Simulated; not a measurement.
## HgPd: stiffness from a series of strains

```xyz
2
Lattice="3.0300 0.0000 0.0000 0.0000 3.0300 0.0000 0.0000 0.0000 3.6920" Properties=species:S:1:pos:R:3 pbc="T T T"
Hg    0.0000    0.0000    0.0000
Pd    1.5150    1.5150    1.8460
```

Atoms are numbered in the order listed.

The cell is COD entry 1537801, as deposited and not checked against the literature; nothing was relaxed.

Spin polarisation is left out, and whether a magnetic state lies lower isn't shown here.

No spin–orbit coupling, which matters for the heavy atoms here.

Theory: DFT, PBEsol, all-electron LAPW, scalar-relativistic.

The runs use a Γ-centred 11×11×9 k mesh, Fermi–Dirac smearing of 0.05 eV, basis error target 0.5 meV/atom, no spin polarisation.

The strain is applied along the Cartesian axes of the cell as listed (γ is the engineering shear, twice εxy = εyz = εzx). Fractional coordinates are held (clamped ions).

σ is the change of stress from the unstrained cell, whose pressure is 0.03 GPa (positive in compression); in σ tension is positive, so slopes are stress–strain coefficients at that pressure. In a metal the k mesh adds noise.

Only quantities that a quadratic follows smoothly over the whole series are listed; rougher ones are left out.

| γ | σxy (GPa) | σyz (GPa) |
| --- | --- | --- |
| -0.0200 | -1.11 | -1.48 |
| -0.0100 | -0.52 | -0.69 |
| 0.0000 | 0.00 | 0.00 |
| 0.0200 | 0.77 | 1.16 |

Q: Fit the series and read off the stiffness at zero strain.

A: Least-squares fits y = p0 + p1 x + p2 x² to the rows give σxy (GPa): p1 = 47.1, p2 = -420; σyz (GPa): p1 = 65.9, p2 = -410.

Q: One run, at γ = 0.0100, is withheld. Predict its row.

A: The fits give 0.43, 0.62; the run gave 0.42, 0.60.

Timing: 5 timed runs behind this (inputs of 2 atoms) needed 57 s to 2.4 min of wall time each (median 2.2 min), on one thread of Arm Neoverse V2 or Intel Xeon Platinum 8488C (Sapphire Rapids). Launch command: `dft run input.yaml --threads 1 --pin off --max-ram 3072MiB --backend cpu --events-out ev --progress --plain --runs-dir out`. The hosts were shared with other jobs. The program was a development build.
